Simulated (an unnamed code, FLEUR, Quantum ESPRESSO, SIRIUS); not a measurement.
## One calculation of NiI2, 5 ways

```xyz
3
Lattice="1.9460 1.1235 6.5447 -1.9460 1.1235 6.5447 0.0000 -2.2470 6.5447" Properties=species:S:1:pos:R:3 pbc="T T T"
I     0.0000    0.0000   14.7255
I     0.0000    0.0000    4.9085
Ni    0.0000    0.0000    0.0000
```

Alike in all runs: task band structure; functional PBEsol; k mesh 8 × 8 × 8; occupations fermi-dirac, width 0.05 eV; collinear spin, ferromagnetic start; no spin-orbit coupling. Pressure is positive in compression and, in plane waves, holds the error of the finite cutoff, which the unnamed code's Pulay term estimates and takes out.

| program and potentials | plane-wave cutoff (eV) | notes | pressure (GPa) | net moment per atom (μB) | largest force (eV/Å) |
| --- | --- | --- | --- | --- | --- |
| Quantum ESPRESSO, GBRV 1.5 PBEsol | 612 | 10.67 valence electrons an atom on average | -3.57 | 0.63 | 1.021 |
| SIRIUS, all-electron FP-LAPW, apw+lo standard | - | - | - | 0.63 | 0.967 |
| unnamed code, all-electron LAPW, scalar-relativistic | - | - | -3.41 | 0.64 | 1.023 |
| unnamed code, PAW datasets made for the crystal | 260 | 14.67 valence electrons an atom on average | -3.42 | 0.64 | 1.023 |
| FLEUR, all-electron, FLAPW | - | - | - | 0.64 | - |

Force on atom 1 (I), eV/Å:

```csv
program and potentials,x,y,z
"Quantum ESPRESSO, GBRV 1.5 PBEsol",0.000,0.000,-1.021
"SIRIUS, all-electron FP-LAPW, apw+lo standard",0.000,0.000,-0.967
"unnamed code, all-electron LAPW, scalar-relativistic",0.000,0.000,-1.023
"unnamed code, PAW datasets made for the crystal",0.000,0.000,-1.023
```

The pressure spans -3.57 (Quantum ESPRESSO, GBRV 1.5 PBEsol) to -3.41 GPa (unnamed code, all-electron LAPW, scalar-relativistic), with all-electron results at -3.41. The net moment per atom spans 0.63 (SIRIUS, all-electron FP-LAPW, apw+lo standard) to 0.64 μB (unnamed code, PAW datasets made for the crystal), with all-electron results at 0.63 to 0.64. The state is the one that the start led to, which needn't be the lowest. The atoms of the given cell lie far from their minimum at this level.

Differences between rows come from potentials, basis sets and numerical settings, since the functional is the same but for its coding. Runs on potential files found faulty are left out.

Wall-clock times with 3 atoms in the input: PBEsol band structure in the unnamed code (2 runs), 22 to 33 s each on 4 threads. They ran on Arm Neoverse V1 or Arm Neoverse V2. The times give a sense of scale. The hosts were shared, and the unnamed code was a development build. The version of Quantum ESPRESSO was 7.5.
